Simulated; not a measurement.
**SrGaSnH: an axial (c/a) deformation path**

An exercise on one series of results from a longer session: the logs are not shown, and one member is left open.

Computed with an electronic-structure code (DFT r2SCAN, scalar-relativistic, plane waves, PAW, unless a step's input says otherwise).

### The structure to begin with

Symmetry: P3m1, No. 156, trigonal system. The conventional cell has a = 4.483 Å, b = 4.483 Å, c = 5.191 Å, α = 90.00°, β = 90.00°, γ = 120.00°. Around Sr (site symmetry 3m) lie 3 H at 2.61 Å. Ga (site symmetry 3m) has 1 H at 1.74 Å in its first shell of neighbours. Sn (site symmetry 3m) is surrounded by 3 Ga at 2.70 Å. H (site symmetry 3m) has 1 Ga at 1.74 Å and 3 Sr at 2.61 Å in its first shell of neighbours.

Structure file:

```
CELL_PARAMETERS angstrom
4.48290 0.00000 0.00000
-2.24145 3.88231 0.00000
0.00000 0.00000 5.19120
ATOMIC_POSITIONS crystal
Sr 0.00000 0.00000 0.00000
Ga 0.66667 0.33333 0.60060
Sn 0.33333 0.66667 0.45210
H 0.66667 0.33333 0.93660
```

The cell is taken as given, not relaxed at this level.

The first run:

Input file input.yaml:

```yaml
crystal:
  lattice:
    - [4.4829020427, 0.0, 0.0]
    - [-2.2414510213, 3.8823070516, 0.0]
    - [0.0, 0.0, 5.1912]
  atoms:
    - { symbol: Sr, position: [0.0, 0.0, 0.0] }
    - { symbol: Ga, position: [0.6666666667, 0.3333333333, 0.6006] }
    - { symbol: Sn, position: [0.3333333333, 0.6666666667, 0.4521] }
    - { symbol: H, position: [0.6666666667, 0.3333333333, 0.9366] }
basis:
  ecutwfc: 500
kpoints:
  mp_grid: { grid: [12, 12, 6] }
hamiltonian:
  xc: r2scan
scf:
  occupations: { method: gaussian, width: 0.05 }
output:
  forces: true
  stress: true
  eigenvalues: true
  write_density: true
  write_potential: true
  elf: true
  volumetric_format: npy
```

On the command line:

```sh
> dft run input.yaml --threads 1 --pin off --max-ram 2560MiB --backend cpu --events-out ev --progress --plain --runs-dir out
```

Among the steps run: The reference: the undisturbed cell on the scan's mesh; At ρ = 0.850; Point ρ = 1.200; ρ = 0.920; At ρ = 1.100; At ρ = 0.960; At ρ = 1.050.

One table of the session follows, with a row left open; its other results are not shown here.

Collected from the runs (energy zero: the undisturbed cell):

```
    ρ  ΔE (meV/atom)  pressure (GPa)  gap on the mesh (eV)
0.850           91.0            -1.7                  0.18
0.920           24.8            -1.7                  0.49
0.960            6.3            -1.5                  0.63
1.000            0.0            -1.1                  0.73
1.050              ?               ?                     ?
1.100           28.2             0.1                  0.05
1.200          104.9             1.7                  0.00
```

Estimate the missing values for ρ = 1.050.

Worked estimate for «ΔE (meV/atom)». A straight line through the neighbours (1.000, 0.0) and (1.100, 28.2) gives 0.0 + (28.2 − 0.0) × (1.050 − 1.000) / (1.100 − 1.000) = 14.1; a parabola fitted to 4 rows on both sides gives 7.9.

**Answer.** ΔE (meV/atom): 6.9; pressure (GPa): -0.6; gap on the mesh (eV): 0.40. In «ΔE (meV/atom)» the line misses by +7.2 and the parabola by +1.0.

Where the gap reads zero, the mesh chosen for the insulator is on the coarse side.

Cost: 7 of the runs behind this (r2SCAN single point; inputs of 4 atoms) needed 53 to 73 s of wall time each (median 59 s), on one thread of Arm Neoverse V1. The hosts were shared, so the times are rough. The program was a development build.
